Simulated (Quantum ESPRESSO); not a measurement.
Input of a Quantum ESPRESSO 7.5 run:

pw.in

```
&CONTROL
  calculation = 'scf'
  prefix = 'pwscf'
  outdir = './tmp'
  pseudo_dir = './pseudo'
  tprnfor = .true.
  tstress = .true.
  disk_io = 'low'
/
&SYSTEM
  ibrav = 0
  celldm(1) = 8
  nat = 4
  ntyp = 2
  ecutwfc = 45
  ecutrho = 360
  nbnd = 38
  occupations = 'smearing'
  smearing = 'fd'
  degauss = 0.00367493
/
&ELECTRONS
  conv_thr = 8d-10
  electron_maxstep = 120
  mixing_beta = 0.5
/
ATOMIC_SPECIES
Rh   102.9055 rh_pbesol_v1.4.uspp.F.UPF
Nb    92.9064 nb_pbesol_v1.uspp.F.UPF
CELL_PARAMETERS alat
  1.0653331027578   0.0000000000000   0.0000000000000
  0.0000000000000   0.6644749485715   0.0000000000000
  0.0000000000000   0.0000000000000   1.1357254009001
ATOMIC_POSITIONS crystal
Rh     0.7500000000    0.5000000000    0.3280000000
Rh     0.2500000000    0.5000000000    0.6720000000
Nb     0.7500000000    0.0000000000    0.8180000000
Nb     0.2500000000    0.0000000000    0.1820000000
K_POINTS automatic
6 9 6 0 0 0
```

File pp_density.in:

```
&INPUTPP
  prefix = 'pwscf'
  outdir = './tmp'
  filplot = 'density.dat'
  plot_num = 0
/
&PLOT
  nfile = 1
  filepp(1) = 'density.dat'
  iflag = 3
  output_format = 6
  fileout = 'density.cube'
/
```

pp_potential.in

```
&INPUTPP
  prefix = 'pwscf'
  outdir = './tmp'
  filplot = 'potential.dat'
  plot_num = 11
/
&PLOT
  nfile = 1
  filepp(1) = 'potential.dat'
  iflag = 3
  output_format = 6
  fileout = 'potential.cube'
/
```

Potentials or basis: GBRV 1.5 PBEsol.

Launch:

```sh
$ OMP_NUM_THREADS=1 mpirun -n 2 pw.x -nk 2 -in pw.in > pw.out
$ OMP_NUM_THREADS=1 mpirun -n 1 pp.x -in pp_density.in > pp_density.out
$ OMP_NUM_THREADS=1 mpirun -n 1 pp.x -in pp_potential.in > pp_potential.out
```

Question: Predict the band gap on the k mesh.

Answer: None (metal or under the smearing width).

Question: Predict the largest force.

Answer: 0.668 eV/Å.

Question: What does it give for the pressure?

Answer: 1.4 GPa.

Forces in eV/Å, atoms in the order of the input:
```
Rh   0.000  0.000 -0.668
Rh   0.000  0.000  0.668
Nb   0.000  0.000 -0.393
Nb   0.000  0.000  0.393
```

The PBEsol single point behind this (4 atoms in its input) took 57 s of wall time on 2 MPI ranks of Intel Xeon Platinum 8488C (Sapphire Rapids). The host was shared, so the time is rough.
